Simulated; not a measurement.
## LaBi under changes of volume

One of the cells (35.368 Å³/atom); the others are scaled copies at fixed shape and fractional positions:

```
Bi La
1.0
     0.00000    3.28250    3.28250
     3.28250    0.00000    3.28250
     3.28250    3.28250    0.00000
Bi La
1 1
Direct
  0.50000 0.50000 0.50000
  0.00000 0.00000 0.00000
```

```yaml
Program: an electronic-structure code
Functional: PBE
Potentials_or_basis: built-in PAW polarizable
Cutoff: "420 eV (not typed: the program's choice for these potentials)"
k_mesh: 7 × 7 × 7
Occupations: fermi-dirac, width 0.05 eV
Spin: no spin polarisation
```

| volume (Å³/atom) | energy over the lowest point (meV/atom) | pressure (GPa) |
| --- | --- | --- |
| 33.246 | 65.99 | 6.3 |
| 33.954 | 41.52 | 4.8 |
| 34.661 | 23.27 | 3.5 |
| 35.368 | ? | ? |
| 36.076 | 3.04 | 1.2 |
| 36.783 | 0.00 | 0.2 |
| 37.490 | 1.04 | -0.7 |

Task: What does the run at 35.368 Å³/atom give?

Result: Energy over the lowest point 10.63 meV/atom; pressure 2.3 GPa.

Worked out: A Birch-Murnaghan fit of order 3 (a polynomial in V^(-2/3)) to the other rows has its minimum at 36.95 Å³/atom with B0 = V·E''(V) = 47 GPa and B' = 4.4. It gives 10.64 meV/atom at 35.368 Å³/atom, against the run's 10.63, and -dE/dV = 2.3 GPa, against 2.3.

Energies are extrapolated to zero smearing.

Run times: 7 timed runs behind this (PBE single point; inputs of 2 atoms) took 0.82 to 1.1 s of wall time each (median 0.87 s), on 2 threads of AMD EPYC 7B13 (Zen 3). Launch command: `dft run input.yaml --threads 2 --pin off --max-ram 5120MiB --backend cpu --events-out ev --progress --plain --runs-dir out`. The hosts were shared, and the program was a development build.
